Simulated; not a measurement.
# TiS2 (P-3m1): further runs

The runs below take TiS2 through relaxation of cell and atoms, with PBEsol.

Program: an electronic-structure code. These are calculated values, not measurements. Logs are shortened: lines on timing, memory, paths and dates and some standing lists are left out, and cuts for length are marked.

### 1 The structure

The structure is trigonal, space group P-3m1 (No. 164). The conventional cell has a = 3.412 Å, b = 3.412 Å, c = 5.695 Å, α = 90.00°, β = 90.00°, γ = 120.00°. Ti (site symmetry -3m) is surrounded by 6 S at 2.43 Å. S (site symmetry 3m) is surrounded by 3 Ti at 2.43 Å.

### 2 Relaxation of cell and atoms, PBEsol

Input file input.yaml:

```yaml
crystal:
  lattice:
    - [3.412, 0.0, 0.0]
    - [-1.706, 2.9548786777, 0.0]
    - [0.0, 0.0, 5.695]
  atoms:
    - { symbol: Ti, position: [0.0, 0.0, 0.0] }
    - { symbol: S, position: [0.6666666667, 0.3333333333, 0.75] }
    - { symbol: S, position: [0.3333333333, 0.6666666667, 0.25] }
kpoints:
  mp_grid: { grid: [9, 9, 5] }
scf:
  occupations: { method: fermi_dirac, width: 0.05 }
hamiltonian:
  xc: pbesol
  pseudopotentials: { kind: all_electron, lapw: { basis_error: 0.002 } }
output:
  forces: true
  stress: true
relax:
  f_tol: 0.005
  max_steps: 60
  cell: {}
```

Potentials or basis: all-electron LAPW, scalar-relativistic.

The run is started by

```sh
> dft run input.yaml --threads 2 --pin off --max-ram 8192MiB --backend cpu --events-out ev --progress --plain --runs-dir out
```

The program printed:

```text
Warning: RAYON_NUM_THREADS=2 ignored (pool sized by the plan → 2); use --threads N
The last accepted step is kept in <dir> (removed where the run ends without a failure and the disk answers)
LAPW: plane waves up to 8.016 Å⁻¹, error target 2.0e-3 eV per atom; small_component_spin mean_spin; S in spheres of 1.056 Å, 14 of its electrons in bands, Dirac shells []; Ti in spheres of 1.302 Å, 12 of its electrons in bands, Dirac shells [] (how accurate: hamiltonian.pseudopotentials.lapw.basis_error, Limitations)
Engine: dft, aarch64-unknown-linux-gnu
Pseudopotentials: kind: all_electron
Pseudopotential: Ti, LAPW, valence charge 12, lapw/all_electron/scalar/gaussian/Ti, Koelling and Harmon's equation, gaussian nucleus
Pseudopotential: S, LAPW, valence charge 14, lapw/all_electron/scalar/gaussian/S, Koelling and Harmon's equation, gaussian nucleus
Functional definition: PBEsol
  exchange = pbesol_x
  correlation = pbesol_c
Crystal: 3 atoms, lattice volume = 57.417 Å³
Basis set: ecut = 244.7880476037654 eV, 537 PW (Γ), exchange–correlation at level 2
Bands: 24, of which v1, the nominal top of the filled ones, is band 20 counted from 1 (19 counted from 0)
Symmetry: 12 space group operations
Space group: P-3m1 (ITA 164), of the structure as read, at distance tolerance 3.9e-5 Å
k-points: 50 of 405
Non-local potential: Ti, projectors of the file, none
Non-local potential: S, projectors of the file, none
Initial density: superposition of atomic densities (chi_scale 0.1, normalization cell, long waves kept (reshape's long-wave potential 0.09 eV rms))
Initial wavefunctions: plane waves of lowest kinetic energy (no species holds an atomic orbital)
Functional: x = pbesol(κ = 0.804, μ = 0.12345679012345678), c = pbesol(β = 0.046)
iter 1 solved again at ethr=4.37e-3 eV; its pass at ethr=1.00e-1 eV (dr2=1.75e0 eV) is discarded
SCF iter   1: F=—  HF=-44903.462832 eV  |F-HF|=—  |Δ(HF+E_count)|=         —  Δρ=4.87e-2  dr2=1.75e0  ethr=4.37e-3  ⟨swp⟩=2.0  Hψ=8555  notcnv=0
preconditioner: auto → Resta (q_TF=auto, 2.569 Å⁻¹)  ε∞=7.3  [insulator: Δε(μ)=0.741 eV  Ē_g=7.802 eV  σ=0.050 eV  W_gap=1.00  n_scr=22 (ndim 8)  ℏωp=19.6 eV  f_vac=0.017  D(μ)=0.00/eV (n_scr^D=0)  ε∞_Penn≈7.3]
SCF iter   2: F=—  HF=-44903.518098 eV  |F-HF|=—  |Δ(HF+E_count)|=   5.53e-2  Δρ=5.30e-2  dr2=5.36e0  ethr=4.37e-3  ⟨swp⟩=3.0  Hψ=3947  notcnv=0  recentre
preconditioner: auto → LDOS  [metal: Δε(μ)=0.034 eV  Ē_g=6.229 eV  σ=0.050 eV  W_gap=0.17  n_scr=22 (ndim 8)  ℏωp=19.6 eV  f_vac=0.020  D(μ)=1.54/eV (n_scr^D=8)  β→1.0]
SCF iter   3: F=—  HF=-44902.855345 eV  |F-HF|=—  |Δ(HF+E_count)|=   6.63e-1  Δρ=2.79e-2  dr2=5.70e-1  ethr=4.37e-3  ⟨swp⟩=3.0  Hψ=3675  notcnv=0
iter 4 solved again at ethr=3.00e-5 eV; its pass at ethr=1.42e-3 eV (dr2=1.20e-2 eV) is discarded
SCF iter   4: F=—  HF=-44902.644531 eV  |F-HF|=—  |Δ(HF+E_count)|=   2.11e-1  Δρ=2.89e-3  dr2=1.14e-2  ethr=3.00e-5  ⟨swp⟩=2.6  Hψ=6296  notcnv=0
SCF iter   5: F=—  HF=-44902.643469 eV  |F-HF|=—  |Δ(HF+E_count)|=         —  Δρ=5.42e-4  dr2=2.93e-4  ethr=2.84e-5  ⟨swp⟩=2.5  Hψ=3465  notcnv=0
the basis was enlarged: its passes take 80.3 KiB over the memory plan, 2 of 2 planned eigensolver slots
SCF iter   6: F=—  HF=-44902.643368 eV  |F-HF|=—  |Δ(HF+E_count)|=   1.01e-4  Δρ=9.76e-5  dr2=3.62e-6  ethr=7.33e-7  ⟨swp⟩=2.3  Hψ=3445  notcnv=0
SCF iter   7: F=—  HF=-44902.643370 eV  |F-HF|=—  |Δ(HF+E_count)|=   2.76e-6  Δρ=3.00e-5  dr2=1.12e-6  ethr=9.04e-9  ⟨swp⟩=3.0  Hψ=3785  notcnv=0
SCF iter   8: F=-44902.643370 eV  HF=-44902.643370 eV  |F-HF|=2.89e-8  |Δ(HF+E_count)|=   2.33e-7  Δρ=3.14e-6  dr2=1.02e-8  ethr=2.80e-9  ⟨swp⟩=2.0  Hψ=3422  notcnv=0
SCF 1 converged in 8 iterations: F = -44902.643370 eV  dr2 = 1.02e-8
relax step   1: F+E_penalty+E_count = -44902.64337020 eV  Δ(F+E_penalty+E_count) = +0.000e0 eV  max|allowed force component| = 2.728e-1 eV/Å  Δτ_max = 0.0000 Å  P = -3.566 GPa  Ω = 57.417 Å³  (8 SCF iters, accepted)
Crystal: 3 atoms, lattice volume = 54.273 Å³
Basis set: ecut = 254.15367336057238 eV, 537 PW (Γ), exchange–correlation at level 2
Initial density: handed on by an earlier stage of this run
Initial wavefunctions: those handed on with the density
iter 1 solved again at ethr=1.62e-4 eV; its pass at ethr=1.00e-1 eV (dr2=6.47e-2 eV) is discarded
SCF iter   1: F=—  HF=-44902.679052 eV  |F-HF|=—  |Δ(HF+E_count)|=         —  Δρ=6.37e-3  dr2=5.82e-2  ethr=1.62e-4  ⟨swp⟩=3.1  Hψ=6411  notcnv=0
preconditioner: auto → LDOS  [metal: Δε(μ)=0.068 eV  Ē_g=7.122 eV  σ=0.050 eV  W_gap=0.33  n_scr=22 (ndim 8)  ℏωp=20.2 eV  f_vac=0.021  D(μ)=0.71/eV (n_scr^D=2)  β→1.0]
SCF iter   2: F=—  HF=-44902.695536 eV  |F-HF|=—  |Δ(HF+E_count)|=   1.65e-2  Δρ=9.49e-3  dr2=1.35e-1  ethr=1.45e-4  ⟨swp⟩=3.0  Hψ=3797  notcnv=0  recentre
iter 3 solved again at ethr=2.59e-6 eV; its pass at ethr=1.45e-4 eV (dr2=1.04e-3 eV) is discarded
SCF iter   3: F=—  HF=-44902.669060 eV  |F-HF|=—  |Δ(HF+E_count)|=   2.65e-2  Δρ=9.83e-4  dr2=1.07e-3  ethr=2.59e-6  ⟨swp⟩=2.4  Hψ=6102  notcnv=0
SCF iter   4: F=—  HF=-44902.668898 eV  |F-HF|=—  |Δ(HF+E_count)|=   1.62e-4  Δρ=7.98e-5  dr2=7.56e-6  ethr=2.59e-6  ⟨swp⟩=2.0  Hψ=3415  notcnv=0
SCF iter   5: F=—  HF=-44902.668898 eV  |F-HF|=—  |Δ(HF+E_count)|=   4.08e-7  Δρ=1.82e-5  dr2=4.32e-7  ethr=1.89e-8  ⟨swp⟩=3.0  Hψ=3588  notcnv=0
SCF iter   6: F=-44902.668898 eV  HF=-44902.668898 eV  |F-HF|=9.52e-9  |Δ(HF+E_count)|=   8.87e-8  Δρ=4.34e-6  dr2=9.92e-9  ethr=1.08e-9  ⟨swp⟩=3.0  Hψ=3630  notcnv=0
SCF 2 converged in 6 iterations: F = -44902.668898 eV  dr2 = 9.92e-9
relax step   2: F+E_penalty+E_count = -44902.66889761 eV  Δ(F+E_penalty+E_count) = -2.553e-2 eV  max|allowed force component| = 1.419e-1 eV/Å  Δτ_max = 0.0326 Å  P = -0.162 GPa  Ω = 54.273 Å³  (6 SCF iters, accepted)
Crystal: 3 atoms, lattice volume = 54.949 Å³
Basis set: ecut = 252.0650746793811 eV, 537 PW (Γ), exchange–correlation at level 2
iter 1 solved again at ethr=2.83e-6 eV; its pass at ethr=1.00e-1 eV (dr2=1.13e-3 eV) is discarded
SCF iter   1: F=—  HF=-44902.672172 eV  |F-HF|=—  |Δ(HF+E_count)|=         —  Δρ=1.46e-3  dr2=1.44e-3  ethr=2.83e-6  ⟨swp⟩=4.0  Hψ=7573  notcnv=0
preconditioner: auto → LDOS  [metal: Δε(μ)=0.054 eV  Ē_g=7.210 eV  σ=0.050 eV  W_gap=0.26  n_scr=22 (ndim 8)  ℏωp=20.0 eV  f_vac=0.028  D(μ)=0.66/eV (n_scr^D=2)  β→1.0]
SCF iter   2: F=—  HF=-44902.672239 eV  |F-HF|=—  |Δ(HF+E_count)|=   6.72e-5  Δρ=1.30e-3  dr2=1.25e-3  ethr=2.83e-6  ⟨swp⟩=3.0  Hψ=3830  notcnv=0
iter 3 solved again at ethr=2.09e-7 eV; its pass at ethr=2.83e-6 eV (dr2=8.36e-5 eV) is discarded
SCF iter   3: F=—  HF=-44902.671691 eV  |F-HF|=—  |Δ(HF+E_count)|=   5.49e-4  Δρ=2.58e-4  dr2=8.36e-5  ethr=2.09e-7  ⟨swp⟩=2.0  Hψ=6114  notcnv=0
SCF iter   4: F=—  HF=-44902.671678 eV  |F-HF|=—  |Δ(HF+E_count)|=   1.26e-5  Δρ=7.12e-5  dr2=8.27e-6  ethr=2.09e-7  ⟨swp⟩=2.1  Hψ=3422  notcnv=0
SCF iter   5: F=—  HF=-44902.671676 eV  |F-HF|=—  |Δ(HF+E_count)|=   1.64e-6  Δρ=1.61e-5  dr2=2.55e-7  ethr=2.07e-8  ⟨swp⟩=3.0  Hψ=3539  notcnv=0
SCF iter   6: F=-44902.671676 eV  HF=-44902.671676 eV  |F-HF|=4.37e-11  |Δ(HF+E_count)|=   7.45e-9  Δρ=1.99e-6  dr2=1.73e-9  ethr=6.37e-10  ⟨swp⟩=3.0  Hψ=3548  notcnv=0
SCF 3 converged in 6 iterations: F = -44902.671676 eV  dr2 = 1.73e-9
relax step   3: F+E_penalty+E_count = -44902.67167628 eV  Δ(F+E_penalty+E_count) = -2.779e-3 eV  max|allowed force component| = 2.643e-2 eV/Å  Δτ_max = 0.0223 Å  P = +0.050 GPa  Ω = 54.949 Å³  (6 SCF iters, accepted)
Crystal: 3 atoms, lattice volume = 54.815 Å³
Basis set: ecut = 252.47481794967302 eV, 537 PW (Γ), exchange–correlation at level 2
iter 1 solved again at ethr=1.31e-6 eV; its pass at ethr=1.00e-1 eV (dr2=5.26e-4 eV) is discarded
SCF iter   1: F=—  HF=-44902.671789 eV  |F-HF|=—  |Δ(HF+E_count)|=         —  Δρ=2.54e-4  dr2=5.12e-5  ethr=1.31e-6  ⟨swp⟩=4.0  Hψ=6663  notcnv=0
preconditioner: auto → LDOS  [metal: Δε(μ)=0.013 eV  Ē_g=7.198 eV  σ=0.050 eV  W_gap=0.07  n_scr=22 (ndim 8)  ℏωp=20.1 eV  f_vac=0.025  D(μ)=0.70/eV (n_scr^D=2)  β→1.0]
SCF iter   2: F=—  HF=-44902.671786 eV  |F-HF|=—  |Δ(HF+E_count)|=   2.46e-6  Δρ=1.90e-4  dr2=3.20e-5  ethr=1.28e-7  ⟨swp⟩=3.0  Hψ=3832  notcnv=0
iter 3 solved again at ethr=1.35e-9 eV; its pass at ethr=8.00e-8 eV (dr2=5.40e-7 eV) is discarded
SCF iter   3: F=—  HF=-44902.671771 eV  |F-HF|=—  |Δ(HF+E_count)|=   1.53e-5  Δρ=2.84e-5  dr2=5.39e-7  ethr=1.35e-9  ⟨swp⟩=2.0  Hψ=6168  notcnv=0
SCF iter   4: F=—  HF=-44902.671771 eV  |F-HF|=—  |Δ(HF+E_count)|=   6.02e-8  Δρ=1.45e-5  dr2=3.96e-7  ethr=1.35e-9  ⟨swp⟩=2.2  Hψ=3424  notcnv=0
SCF iter   5: F=-44902.671771 eV  HF=-44902.671771 eV  |F-HF|=8.88e-9  |Δ(HF+E_count)|=   6.21e-8  Δρ=3.08e-6  dr2=9.34e-9  ethr=9.91e-10  ⟨swp⟩=2.0  Hψ=3416  notcnv=0
SCF 4 converged in 5 iterations: F = -44902.671771 eV  dr2 = 9.34e-9
relax step   4: F+E_penalty+E_count = -44902.67177076 eV  Δ(F+E_penalty+E_count) = -9.448e-5 eV  max|allowed force component| = 5.445e-4 eV/Å  Δτ_max = 0.0047 Å  P = -0.015 GPa  Ω = 54.815 Å³  (5 SCF iters, accepted)
iter 1 solved again at ethr=3.61e-11 eV; its pass at ethr=1.00e-1 eV (dr2=1.44e-8 eV) is discarded
SCF iter   1: F=—  HF=-44902.671773 eV  |F-HF|=—  |Δ(HF+E_count)|=         —  Δρ=4.19e-6  dr2=9.68e-9  ethr=3.61e-11  ⟨swp⟩=6.3  Hψ=9747  notcnv=0  reapply=45
preconditioner: auto → LDOS  [metal: Δε(μ)=0.017 eV  Ē_g=7.199 eV  σ=0.050 eV  W_gap=0.08  n_scr=22 (ndim 8)  ℏωp=20.1 eV  f_vac=0.025  D(μ)=0.70/eV (n_scr^D=2)  β→1.0]
SCF iter   2: F=-44902.671773 eV  HF=-44902.671773 eV  |F-HF|=3.77e-8  |Δ(HF+E_count)|=   7.95e-8  Δρ=3.87e-6  dr2=2.42e-8  ethr=2.42e-11  ⟨swp⟩=3.0  Hψ=3727  notcnv=0
SCF 5 converged in 2 iterations: F = -44902.671773 eV  dr2 = 2.42e-8
relax step   5: F+E_penalty+E_count = -44902.67177322 eV  Δ(F+E_penalty+E_count) = -2.462e-6 eV  max|allowed force component| = 7.130e-4 eV/Å  Δτ_max = 0.0000 Å  P = -0.016 GPa  Ω = 54.815 Å³  stress off target by 2.90e-2 GPa  SCF on the basis re-selected at this cell (its energy is not comparable with the rows above)  (2 SCF iters)
basis re-selected at this cell: Δ(F+E_penalty+E_count) = -2.462e-6 eV, ΔP = -0.001 GPa vs the last step (what re-selecting the basis moved, after the strain that the cell walked since its last selection, with what the two solves' SCF thresholds leave and, on support functions, any second-order correction that the steps lacked; it is no measure of the basis error at this ecutwfc). This SCF's stress stands 2.90e-2 GPa from its target on what of the cell is left free (relax.cell.stress_tol is 5.00e-2 GPa) and its largest allowed force component is 7.13e-4 eV/Å (relax.f_tol is 5.00e-3 eV/Å): within both
SCF converged after 2 iterations
Free energy (F): -44902.671773 eV
Harris-Foulkes:  -44902.671773 eV  (|F-HF|=3.77e-8)
Internal energy: -44902.666149 eV  (E = F + TS)
E sigma→0 (E₀):  -44902.668961 eV
Entropy (-TS):   -0.005624 eV (-1.875 meV/atom)
Fermi energy:    9.083368 eV
--- Per-component energies (eV) ---
  E_band       = -2654.605019
  E_kinetic    = 45213.466774
  E_xc         = -2482.587785
  E_electrostatic = -87633.545138  (all electrons and nuclei)
  E_smearing   = -0.005624  (= −TS)
  E_closure    = 0.000000  (closes the sum)
  E_atoms      = -44882.681952  (free atoms, spherical and without spin; not in F)
  Σ components = -44902.671773   (vs F -44902.671773, Δ=0.00e0)
  Basis errors (estimates in eV, not in F): energy 8.9e-4 per atom: plane waves 8.0e-4 (4.7e-4 summed), levels above the bands 8.7e-27, relativity 7.3e-9, radial functions 9.0e-5, core shells 8.2e-7; eigenvalues (radial functions only) 1.9e-6; not estimated: angular momenta, meshes, grids; target (lapw.basis_error) 2.0e-3; muffin-tin radii S 1.040 Å, Ti 1.282 Å
--- Forces (eV/Å), atoms counted from 1 ---
  atom   1  Ti     0.00000000     0.00000000     0.00000000
  atom   2  S      0.00000000     0.00000000     0.00071296
  atom   3  S     -0.00000000    -0.00000000    -0.00071296
  max |Σ_I F_I| component: 4.63e-18 eV/Å
--- Stress (GPa, compression-positive) ---
       -0.009994       0.000000      -0.000000
        0.000000      -0.009994      -0.000000
       -0.000000       0.000000      -0.029047
  P = ⅓ Tr σ = -0.0163 GPa (-0.163 kbar)
--- Relaxed structure (4 steps of the walk, 4 accepted, 1 SCFs on fresh bases) ---
  F+E_penalty+E_count = -44902.67177322 eV   max|allowed force component| = 7.130e-4 eV/Å   (the final SCF, on the basis selected at the relaxed cell)
  cell:  # Å, volume = 54.8152 Å³
    - [3.345696807233601, -1.883055267140871e-33, -1.0052765031742679e-17]
    - [-1.6728484036168005, 2.8974584284247866, 5.026382515871344e-18]
    - [-1.677916086046181e-17, 1.5163011823501403e-32, 5.654534012353561]
  atoms:
    - { symbol: Ti, position: [-1.1704960875909594e-34, 8.147246276631624e-36, -1.5230232449313497e-19] }
    - { symbol: S, position: [0.6666666666666667, 0.33333333333333337, 0.7473695146011977] }
    - { symbol: S, position: [0.33333333333333337, 0.6666666666666667, 0.2526304853988022] }
```

Run time: 27 s. Hardware: 2 threads of Arm Neoverse V1, shared host; peak memory 0.36 GiB.

Results:

- Free energy: -44902.6718 eV
- Relaxed volume: 18.27 Å³/atom
- Relaxed cell: a = 3.346 Å, b = 3.346 Å, c = 5.655 Å, α = 90.00°, β = 90.00°, γ = 120.00°
- Space group after relaxing (to 0.05 Å): P-3m1 (No. 164)
- Energy gained by relaxing: 9.5 meV/atom
- Ionic steps: 5
- Pressure after relaxing: 0.0 GPa

The path:
```csv
step,energy change (eV),largest force (eV/Å),volume (Å³)
1,0.0000,0.2728,57.42
2,-0.0255,0.1419,54.27
3,-0.0283,0.0264,54.95
4,-0.0284,0.0005,54.82
5,-0.0284,0.0007,54.82
```

Final structure:
```xyz
3
Lattice="3.3457 0.0000 0.0000 -1.6728 2.8975 0.0000 0.0000 0.0000 5.6545" Properties=species:S:1:pos:R:3 pbc="T T T"
Ti    0.0000    0.0000    0.0000
S     1.6728    0.9658    4.2260
S     0.0000    1.9316    1.4285
```

### 3 Relaxation of cell and atoms, PBEsol, target pressure 5 GPa, at which the enthalpy is minimised

Changes to input.yaml since step 2:

```diff
@@ -22,2 +22,2 @@
   max_steps: 60
-  cell: {}
+  cell: { p_target: 5 }
```

Potentials or basis: all-electron LAPW, scalar-relativistic.

The run is started by

```sh
> dft run input.yaml --threads 2 --pin off --max-ram 8192MiB --backend cpu --events-out ev --progress --plain --runs-dir out
```

It took 34 s on 2 threads of Arm Neoverse V1, shared host; peak memory 0.37 GiB.

It converged, with:

- Free energy: -44902.6051 eV
- Relaxed volume: 16.47 Å³/atom
- Relaxed cell: a = 3.280 Å, b = 3.280 Å, c = 5.304 Å, α = 90.00°, β = 90.00°, γ = 120.00°
- Space group after relaxing (to 0.05 Å): P-3m1 (No. 164)
- Energy change on relaxing (the enthalpy is what falls): +12.7 meV/atom
- Ionic steps: 6
- Pressure after relaxing: 5.0 GPa

Step by step:
| step | energy change (eV) | largest force (eV/Å) | volume (Å³) |
| --- | --- | --- | --- |
| 1 | 0.0000 | 0.2728 | 57.42 |
| 2 | 0.0385 | 0.2284 | 49.78 |
| 3 | 0.0529 | 0.0311 | 48.98 |
| 4 | 0.0330 | 0.0386 | 49.59 |
| 5 | 0.0383 | 0.0002 | 49.41 |
| 6 | 0.0382 | 0.0001 | 49.41 |

Final structure:
```cif
data_structure
_symmetry_space_group_name_H-M 'P 1'
_symmetry_Int_Tables_number 1
_cell_length_a 3.2798
_cell_length_b 3.2798
_cell_length_c 5.3043
_cell_angle_alpha 90.000
_cell_angle_beta 90.000
_cell_angle_gamma 120.000
_cell_volume 49.41
loop_
_atom_site_label
_atom_site_type_symbol
_atom_site_fract_x
_atom_site_fract_y
_atom_site_fract_z
_atom_site_occupancy
Ti1 Ti 0.00000 0.00000 0.00000 1
S1 S 0.66667 0.33333 0.72866 1
S2 S 0.33333 0.66667 0.27134 1
```

[end of part 1 of 2]
